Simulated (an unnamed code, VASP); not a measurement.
**Hf32O63 (V_O) in two plane-wave programs**

Aim: how closely do two programs agree when they are given the same cell, functional and k mesh? The cell is taken from a series of runs on this material, whose earlier steps may have relaxed, scaled, displaced or heated it; both programs get it as it stands.

Main program and level: unnamed code; plane waves, with VASP 6.6.1 beside it; PBEsol.

## Step 1: Starting point

The cell holds 95 atoms: 32 Hf and 63 O. Its edges and angles: a = 10.192 Å, b = 10.355 Å, c = 10.542 Å, α = 90.0°, β = 99.6°, γ = 90.0°. It derives from HfO2 (HfO2 (P2_1/c)). Nearest the centre at fractional (0.536, 0.581, 0.420): Hf25 at 1.98 Å, Hf2 at 2.03 Å, Hf32 at 2.14 Å, O90 at 2.47 Å, O46 at 2.52 Å, O85 at 2.71 Å, O55 at 2.77 Å, O39 at 2.77 Å.

## Step 2: VASP: single point, PBEsol

With cell and atoms fixed, the geometry can't cause a difference; cores, projectors, grids and the points listed under the comparison can.

Lines of VASP's logs that name or quote its potential files are left out.

INCAR reads:

```
SYSTEM = Hf32O63
PREC = Accurate
ENCUT = 520
EDIFF = 1E-06
NELM = 120
ISMEAR = 0
SIGMA = 0.01
LREAL = Auto
ALGO = Normal
GGA = PS
NBANDS = 416
LASPH = .TRUE.
LORBIT = 11
LWAVE = .FALSE.
LCHARG = .FALSE.
ISIF = 2
GGA_COMPAT = .FALSE.
EFERMI = MIDGAP
NCORE = 2
```

POSCAR reads:

```
Hf32O63
1.0
   10.1921241429      0.0000000000     -0.0032967114
    0.0000000000     10.3550610872      0.0000000000
   -1.7563542387      0.0000000000     10.3946742571
Hf O
32 63
Direct
    0.1387000000      0.2288200000      0.3535900000
    0.3629700000      0.4802500000      0.3955700000
    0.3613600000      0.2716600000      0.1453500000
[... 3 atom lines left out ...]
    0.3617100000      0.2725300000      0.6445300000
[... 1 atom line left out ...]
    0.1381200000      0.7281400000      0.3541300000
    0.3611700000      0.9787300000      0.3958800000
    0.3606100000      0.7710600000      0.1462200000
    0.1385100000      0.5212900000      0.1039100000
[... 2 atom lines left out ...]
    0.3619200000      0.7714600000      0.6447400000
    0.1380000000      0.5216800000      0.6035700000
    0.6387600000      0.2283300000      0.3538800000
    0.8602000000      0.4776700000      0.3956000000
[... 4 atom lines left out ...]
    0.8612700000      0.2713100000      0.6458300000
    0.6386000000      0.0214800000      0.6038600000
    0.6351800000      0.7245500000      0.3570400000
[... 2 atom lines left out ...]
    0.6383500000      0.5208500000      0.1053400000
    0.6390900000      0.7284300000      0.8543700000
[... 1 atom line left out ...]
    0.8606000000      0.7716500000      0.6458700000
    0.6379900000      0.5212700000      0.6044000000
    0.2251700000      0.3716100000      0.4891600000
[... 2 atom lines left out ...]
    0.2236400000      0.3787000000      0.2388900000
[... 1 atom line left out ...]
    0.4648000000      0.4173200000      0.0778300000
    0.4664400000      0.3355600000      0.3280600000
[... 6 atom lines left out ...]
    0.4650300000      0.4210000000      0.5759600000
[... 2 atom lines left out ...]
    0.2235600000      0.8708100000      0.4895600000
    0.2770700000      0.6208900000      0.2604100000
    0.2765400000      0.6292500000      0.0100700000
    0.2240000000      0.8790800000      0.2395400000
[... 1 atom line left out ...]
    0.4651300000      0.9167800000      0.0798400000
    0.4630000000      0.8274200000      0.3330300000
[... 2 atom lines left out ...]
    0.2761800000      0.6211900000      0.7594300000
    0.2759900000      0.6289200000      0.5093100000
[... 2 atom lines left out ...]
    0.4638900000      0.9199900000      0.5799600000
[... 2 atom lines left out ...]
    0.7240200000      0.3697200000      0.4900900000
[... 2 atom lines left out ...]
    0.7241400000      0.3780400000      0.2395500000
[... 7 atom lines left out ...]
    0.7242100000      0.3783000000      0.7402000000
    0.5359500000      0.1698200000      0.6693000000
    0.9639600000      0.4188300000      0.5792200000
[... 2 atom lines left out ...]
    0.7230100000      0.8702700000      0.4897900000
    0.7752900000      0.6208500000      0.2613300000
[... 1 atom line left out ...]
    0.7237500000      0.8792500000      0.2398100000
    0.5332700000      0.6645700000      0.1762300000
[... 3 atom lines left out ...]
    0.7777100000      0.6218500000      0.7611400000
    0.7700900000      0.6290800000      0.5091700000
    0.7234100000      0.8791700000      0.7398800000
    0.5360700000      0.6683000000      0.6693400000
[... 2 atom lines left out ...]
    0.5350500000      0.5830600000      0.9221100000
```

KPOINTS reads:

```
Automatic mesh
0
Gamma
1 1 1
0 0 0
```

The projector-augmented-wave data sets are Hf_pv and O (PBE family, release 64).

The run is started by

```sh
$ mpirun -np 8 vasp_gam
```

Numbers of over 12 decimals in the logs are rounded to 6 here.

What it wrote:

```text
[banner, memory and clock lines left out]
running    8 mpi-ranks, on    1 nodes
[...]
|                                                                             |
|               ----> ADVICE to this user running VASP <----                  |
|                                                                             |
|     You enforced a specific xc type in the INCAR file but a different       |
|     [... a line on the potential file left out ...]
|     I HOPE YOU KNOW WHAT YOU ARE DOING!                                     |
|                                                                             |

 LDA part: xc-table for (Slater+PW92), standard interpolation
 POSCAR, INCAR and KPOINTS ok, starting setup
[...]
entering main loop
       N       E                     dE             d eps       ncg     rms          rms(c)
DAV:   1     0.783729251080E+04    0.78373E+04   -0.44603E+05   832   0.179E+03
DAV:   2    -0.313793061575E+03   -0.81511E+04   -0.77974E+04  1120   0.513E+02
DAV:   3    -0.113825039785E+04   -0.82446E+03   -0.81709E+03   944   0.146E+02
DAV:   4    -0.116115814055E+04   -0.22908E+02   -0.22822E+02   984   0.249E+01
[...]
DAV:  15    -0.100687556132E+04   -0.56234E-05   -0.18695E-05   928   0.802E-03    0.387E-02
DAV:  16    -0.100687555951E+04    0.18061E-05   -0.28068E-06   696   0.394E-03    0.199E-02
DAV:  17    -0.100687556040E+04   -0.88740E-06   -0.13575E-06   536   0.221E-03
   1 F= -.10068756E+04 E0= -.10068756E+04  d E =0.000000E+00
```

Parts of OUTCAR (step 2):

```text
  FREE ENERGIE OF THE ION-ELECTRON SYSTEM (eV)
  ---------------------------------------------------
  free  energy   TOTEN  =     -1006.8755603968 eV

  energy  without entropy=    -1006.8755603968  energy(sigma->0) =    -1006.87556040
```

The run ends at a pressure of -3.35 GPa, with forces up to 0.18 eV/Å.

## Step 3: unnamed code: single point, PBEsol

The unnamed code runs on its PAW soft_1 files.

The same cell, functional and mesh now go to the unnamed code.

input.yaml reads:

```yaml
crystal:
  checkpoint: "../q0.relax.run"
  host: checkpoint
basis:
  ecutwfc: 420
  xc_grid: 2
hamiltonian:
  xc: pbesol
  pseudopotentials: { kind: paw, paw: { folder: soft_1 }, xc_functional: pbe }
kpoints:
  mp_grid: { grid: [1, 1, 1] }
scf:
  occupations: { method: fixed }
  max_iter: 60
output:
  forces: true
  charged_corrections:
    epsilon: [[5.04, 0.0, 0.14], [0.0, 5.07, 0.0], [0.14, 0.0, 4.75]]
    static_epsilon: [[20.65, 0.0, 1.35], [0.0, 18.84, 0.0], [1.35, 0.0, 15.26]]
    defect_position: [0.535647, 0.581267, 0.420391]
  eigenvalues: true
  eigenstates: { localisation: true }
checkpoint:
  read: "../q0.relax.run"
  write: "../q0.a0.run"
  compress: false
  write_wavefunctions: false
  write_every: 100000
```

The run is started by

```sh
$ dft run input.yaml --threads 32 --pin off --max-ram 84787MiB --backend cuda --events-out ev --progress --plain --runs-dir out --max-vram 78GiB
```

What it wrote:

```text
crystal.checkpoint: the structure is that of <dir>, a `relax` run, at its step 6: its result, under pbesol at a charge of 0 e; 95 atoms read, 0 with a starting moment; crystal.structure_sha256 for this input is
Engine: dft, aarch64-unknown-linux-gnu
Pseudopotentials: kind: paw
Pseudopotential: Hf, paw, valence charge 26, recommended cutoff 420 eV (normal), soft_1/Hf.paw
Pseudopotential: O, paw, valence charge 6, recommended cutoff 420 eV (normal), soft_1/O.paw
Functional definition: PBEsol
  exchange = pbesol_x
  correlation = pbesol_c
device memory: the entry about to start is reckoned to put 4.6 GiB on a device that reports 169.7 GiB free (of which the cap on the GPU budget leaves the run 78.0 GiB)
GPU FFT provider: cuFFT
GPU libraries: cuBLAS 13.8.1, cuFFT 12.4.0, cuSOLVER 12.3.2
GPU matrix products: emulated (plane waves: as basis.precision tells), large ones in fixed point in workspaces of 1.00 GiB
Crystal: 95 atoms, lattice volume = 1096.995 Å³
Basis set: ecut = 420 eV, 21487 PW (Γ), exchange–correlation on 144×144×144 points (8 copies of the dense FFT grid, shifted against one another)
Bands: 726, of which v1, the nominal top of the filled ones, is band 605 counted from 1 (604 counted from 0)
Symmetry: 1 space group operations
Space group: P1 (ITA 1), of the structure as read, at distance tolerance 1.0e-4 Å
k-points: 1
Non-local potential: Hf, projectors of the file, l = 0: 3, l = 1: 2, l = 2: 2, l = 3: 3
Non-local potential: O, projectors of the file, l = 0: 2, l = 1: 2, l = 2: 1
PAW form: soft (Blöchl's): semilocal exchange-correlation on the pseudo side does not see the compensation charge
PAW frozen core: Hf, regenerated for the run's functional, and the local potential with it (the file was generated under x = pbe(κ = 0.804, μ = 0.219515), c = pbe(β = 0.066725))
PAW frozen core: O, regenerated for the run's functional, and the local potential with it (the file was generated under x = pbe(κ = 0.804, μ = 0.219515), c = pbe(β = 0.066725))
PAW one-centre angular grid: Hf, 590 points (default); XC on 64 Gauss nodes
PAW one-centre angular grid: O, 110 points (default); XC on 64 Gauss nodes
Initial density: read from a saved state, or passed on in memory by an earlier SCF of this step, an earlier step, the calling program or the single point that the run made first
Stability of the state it starts from, as read at its close in the unpolarized treatment: not read negative (Ritz values of 1 − χ₀K, real part plus size of imaginary part, from 0.97 to 1.3, by its mixing steps under no symmetry)
Initial wavefunctions: pseudopotential atomic-orbital guess — the wavefunctions supplied were not used: wavefunction packing (Γ-real/complex/spinor) differs
GPU buffer pool allocated for 373248 grid points (all kernels)
GPU transforms: local potential and band sums: pruned to the plane-wave sphere, on 72×72×72
Functional: x = pbesol(κ = 0.804, μ = 0.123457), c = pbesol(β = 0.046)
iter 1 solved again at ethr=3.46e-7 eV; its pass at ethr=3.10e-3 eV (dr2=4.18e-3 eV) is discarded
SCF iter   1: F=—  HF=-534669.048768 eV  |Δ(HF+E_count)|=         —  Δρ=5.07e-4  dr2=3.18e-3  Hψ=4494
preconditioner: auto → Resta (q_TF=auto, 2.773 Å⁻¹)  ε∞=5.4  [insulator: Δε(μ)=1.252 eV  Ē_g=18.014 eV  n_scr=410 (ndim 8)  ℏωp=38.0 eV  f_vac=0.072  ε∞_Penn≈5.4]
SCF iter   2: F=—  HF=-534669.054724 eV  |Δ(HF+E_count)|=   5.96e-3  Δρ=2.17e-4  dr2=5.78e-4  Hψ=1089
SCF iter   3: F=—  HF=-534669.047903 eV  |Δ(HF+E_count)|=   6.82e-3  Δρ=9.62e-5  dr2=1.31e-4  Hψ=1187
SCF iter   4: F=—  HF=-534669.057796 eV  |Δ(HF+E_count)|=   9.89e-3  Δρ=2.97e-5  dr2=1.15e-5  Hψ=1189
SCF iter   5: F=—  HF=-534669.057620 eV  |Δ(HF+E_count)|=   1.76e-4  Δρ=1.44e-5  dr2=2.66e-6  Hψ=1219
SCF iter   6: F=—  HF=-534669.057620 eV  |Δ(HF+E_count)|=   4.12e-7  Δρ=5.08e-6  dr2=3.23e-7  Hψ=1212
SCF iter   7: F=—  HF=-534669.057620 eV  |Δ(HF+E_count)|=   6.83e-8  Δρ=3.12e-6  dr2=1.09e-7  Hψ=4124
SCF iter   8: F=-534669.057620 eV  HF=-534669.057620 eV  |Δ(HF+E_count)|=   3.20e-8  Δρ=9.17e-7  dr2=1.03e-8  Hψ=2294
SCF 1 converged in 8 iterations: F = -534669.057620 eV  dr2 = 1.03e-8
  greatest PAW one-centre occupation: 0.999 electrons in one spin orbital (limit 2), on the Hf atom at site 14 (counted from 0), in its partial waves of l = 3
SCF converged after 8 iterations
Free energy (F): -534669.057620 eV
Harris-Foulkes:  -534669.057620 eV  (|F-HF|=3.49e-10)
Internal energy: -534669.057620 eV  (E = F + TS)
E sigma→0 (E₀):  -534669.057620 eV
Fermi energy:    15.634202 eV
--- Per-component energies (eV) ---
  E_band       = -1377.748881
  E_kinetic    = 23596.499503
  E_local      = -236325.423804  (includes V_loc(G=0)·N_el)
  E_nonlocal   = 5590.039400
  E_hartree    = 112242.034435
  E_xc         = -12914.533483
  E_vxc        = -13857.739653  (∫ρ·V_xc dr)
  E_paw        = -252426.439392  (= ΣΔE_a)
  E_vpaw       = -4865.251514  (= ΣTr[D̂ρ^β])
  E_aug_tail   = 0.051466  (compensation charges beyond the density's cutoff)
  E_ewald      = -174473.542681
  E_core_change = 42.256936  (= ΣΔE_core)
  E_smearing   = -0.000000  (= −TS)
  E_closure    = 0.000000  (closes the sum)
  Σ components = -534669.057620   (vs F -534669.057620, Δ=0.00e0)
--- Forces (eV/Å), atoms counted from 1 ---
  atom   1  Hf    -0.00510955    -0.01304161     0.00656958
  atom   2  Hf    -0.07642299    -0.00994351    -0.00967607
  atom   3  Hf     0.00182937     0.00951895     0.00263193
  atom   4  Hf     0.00243842    -0.00751893    -0.00238362
  atom   5  O     -0.00087087    -0.00707949    -0.00420286
  atom   6  O      0.01332419     0.00695131    -0.00668130
  [... 89 more lines of this table ...]
  max |Σ_I F_I| component: 2.47e-5 eV/Å
--- Band table (eV) ---
  k-point 0: bands = ["-47.3828", "-47.3624", "-47.3604", "-47.3536", "-47.3523", "-47.3495", "-47.3478", "-47.3463", "-47.3449", "-47.3426", "-47.3404", "-47.3387", "-47.3386", "-47.3377", "-47.3363"
```

The job ended after 2.3 s (1 × NVIDIA GB200 (shared by up to 2 runs) with 32 threads of Arm Neoverse V2, shared host; peak memory 1.2 GiB).

## Step 4: Comparison

Known differences besides the potentials themselves: fixed occupations in the unnamed code, narrow Gaussian smearing in VASP; the data sets hold 1210 valence electrons in the unnamed code (on its PAW soft_1 files) and 698 in VASP; the cutoff is 420 eV in the unnamed code and 520 eV in VASP (PREC = Accurate, projectors in real space); the unnamed code makes its cores anew for this functional, VASP keeps those of its PBE data sets. Total energies have different zeros and are not compared.

Compared:

| quantity | unnamed code | VASP | difference |
| --- | --- | --- | --- |
| gap on the k mesh (eV) | 1.276 | 1.263 | +0.013 |

Forces on 7 of the 95 atoms, those with the largest forces and the largest differences (eV/Å; atoms numbered as in POSCAR):

```
atom         unnamed x, y, z            VASP x, y, z
 Hf2  -0.076, -0.010, -0.010   -0.156, -0.092, 0.035
Hf12   -0.015, 0.017, -0.009   -0.058, 0.026, -0.073
Hf17   0.000, -0.044, -0.005  -0.037, -0.057, -0.070
Hf25    0.035, 0.023, -0.023    0.074, 0.100, -0.110
Hf27     0.006, 0.022, 0.009     0.048, 0.044, 0.072
Hf29  -0.048, -0.015, -0.003  -0.086, -0.024, -0.062
Hf31     0.013, 0.035, 0.007     0.054, 0.054, 0.075
```

The forces differ by 35 meV/Å r.m.s., where the r.m.s. force is 0.013 eV/Å in the unnamed code and 0.040 eV/Å in VASP: the atoms lie near their places of rest in the unnamed code, so a percentage would say little (all taken over all components). A gap on the mesh is an upper bound, since the band edges may lie between its points; neither run holds spin-orbit coupling, which can move the band edges of a compound of Hf.

## Step 5: Results

```json
{
  "r.m.s. force difference (single point, PBEsol)": "35 meV/Å"
}
```

**Reading.** The r.m.s. force difference is 35 meV/Å (single point, PBEsol), beyond the 12 meV/Å picked in this series as the mark of a large difference. The data sets hold unlike numbers of valence electrons (1210 in the unnamed code and 698 in VASP), so part of the differences may come from the potentials. What causes the difference of the single point, PBEsol pair stays open here. Such differences can come from data sets, numerical settings and the points named under the comparisons, not from the functional's error against experiment.

[Lines on the potential files, build, host, timing and source positions are cut from VASP's logs without a mark.]

[Logs are printed without paths, hosts, clocks, repeated set-up lines and the standing remarks that a program may print on its own settings, such as how far it seeks lower states.]

[Hosts, paths, dates, database ids (printed as entryN), source tags and the programs' standing remarks are cut or masked in the printed files.]

[VASP runs that did not converge can be left out without a line of their own.]
